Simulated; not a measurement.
Space group Fm-3m (No. 225). a = 5.933 Å, b = 5.933 Å, c = 5.933 Å, α = 90.00°, β = 90.00°, γ = 90.00°
```
atom site symmetry x y z
  Ga    8c      -43m  0.2500  0.7500  0.7500
  Pt    4a m-3m  0.0000  0.0000  0.0000
```

Equation of state of this Ga2Pt structure (not necessarily the ground state), with shape and atoms relaxed at each volume where symmetry leaves them free. It has no gap at any of these volumes. Level of theory: DFT r2SCAN, scalar-relativistic, plane waves, PAW.

Plane waves to 500 eV, a k mesh through Γ of 12×12×12 on the computed 3-atom cell and Gaussian smearing (0.10 eV); no spin polarisation.

| V (Å³/atom) | E − E(largest V) (meV/atom) | P (GPa) |
| --- | --- | --- |
| 15.318 | 75.98 | 23.80 |
| 15.840 | 11.27 | 16.14 |
| 16.363 | -30.54 | 9.75 |
| 16.885 | -53.28 | 4.42 |
| 17.407 | -60.23 | -0.01 |
| 17.929 | -54.02 | -3.70 |
| 18.451 | -36.81 | -6.75 |
| 19.148 | 0.00 | -9.94 |

Fit a third-order Birch–Murnaghan equation to E(V).

V0 = 17.41 Å³/atom, B0 = 134 GPa, B0' = 5.1.

Spin-orbit coupling is left out, which matters for the bands of heavy elements.

Wall time of the runs with 3 atoms in the input, where recorded: r2SCAN single point (7 runs), 10 to 15 s each on one thread of Arm Neoverse V2; r2SCAN cell relaxation, 25 s on 2 threads of Intel Xeon Platinum 8259CL (Skylake/Cascade Lake). Each time covers all that its run computed. The hosts were shared with other jobs. The program was a development build.
